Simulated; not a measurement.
Space group Cmmm (No. 65). a = 6.437 Å, b = 6.591 Å, c = 3.002 Å, α = 90.00°, β = 90.00°, γ = 90.00°
| atom | site | symmetry | x | y | z |
| --- | --- | --- | --- | --- | --- |
| Ta | 2a | mmm | 0.0000 | 0.0000 | 0.0000 |
| Al | 2c | mmm | 0.5000 | 0.0000 | 0.5000 |
| O | 4g | 2mm | 0.6917 | 0.0000 | 0.0000 |
| O | 4j | m2m | 0.5000 | 0.7001 | 0.5000 |

Equation of state of this TaAlO4 structure (not necessarily the ground state), with shape and atoms relaxed at each volume where symmetry leaves them free. Method: DFT PBE, scalar-relativistic, plane waves, PAW.

Settings: cutoff 420 eV, Γ-centred mesh 6×6×10 on the computed 6-atom cell, Gaussian smearing of 0.02 eV; no spin polarisation.

```
V (Å³/atom) E − E(largest V) (meV/atom) P (GPa) gap on mesh (eV)
      9.339                        75.76    36.04              1.94
      9.658                        15.89    24.52              1.93
      9.976                       -22.86    14.82              1.91
     10.294                       -44.02     6.72              1.92
     10.613                       -50.45     0.00              1.93
     10.931                       -44.92    -5.37              1.96
     11.250                       -29.99    -9.45              2.02
     11.674                         0.00   -12.78              2.17
```

**Question.** Fit a third-order Birch–Murnaghan equation to E(V).

**Answer.** V0 = 10.62 Å³/atom, B0 = 193 GPa, B0' = 6.2.

Spin-orbit coupling is left out, which matters for the bands of heavy elements.

Wall times with 6 atoms in the input, where recorded: PBE fixed-volume relaxation (7 runs), 37 to 71 s each on one thread (processor not recorded); PBE cell relaxation, 65 s on one thread of Arm Neoverse V1. This isn't a like-for-like benchmark. Some hosts were shared with other jobs. The program was a development build.
